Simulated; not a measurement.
**KHF2, a database entry at a rescaled volume**

```xyz
8
Lattice="-2.8531 2.8531 3.4267 2.8531 -2.8531 3.4267 2.8531 2.8531 -3.4267" Properties=species:S:1:pos:R:3 pbc="T T T"
K     0.0000    0.0000    0.0000
K     0.0000    0.0000    3.4267
H     0.0000    2.8531    0.0000
H     2.8531    0.0000    0.0000
F     0.8034    3.6565    0.0000
F     2.0497    0.8034    0.0000
F     2.0497   -0.8034    3.4267
F     0.8034    2.0497    3.4267
```

Method: PBE, no spin polarisation; PAW, plane waves to 420 eV, 6×6×6 Γ-centred mesh, fermi-dirac occupations (width 0.1 eV), atoms fixed.

(1) Where is the largest force?

(2) What do density and ELF say about some of the short contacts?

(3) Is the cell too large or too small?

(4) Is there a gap, and of what kind?

Origin: a database entry at a rescaled volume. Caveats: atoms or cell far from equilibrium.

Answers

(1) The largest is on F5 (and as large on other atoms): 1.28 eV/Å, components (-0.90, -0.90, 0.00). It makes 0° with the line to a nearest neighbour, H3 at 1.14 Å, pointing towards it.

(2) H–F at 1.14 Å: least valence density 1.26 e/Å³ and ELF 0.71 there, a shared, covalent-like contact. K–F at 2.20 Å: least valence density 0.35 e/Å³ and ELF 0.08 there, a closed-shell (ionic or weak) contact. Both are smooth PAW fields, read partly inside the augmentation spheres.

(3) The pressure is 18.6 GPa (compression positive), so with the atoms held at these fractions the cell would first expand; the forces are large, so a full relaxation may end otherwise. The principal stresses 1.6, 27.0, 27.0 GPa differ, so its shape would change too.

(4) The gap is 6.08 eV, indirect (the least direct gap found is 6.61 eV).

Timing: the run behind this (8 atoms in its input) needed 69 s of wall time on one thread (processor not recorded). The program was a development build.
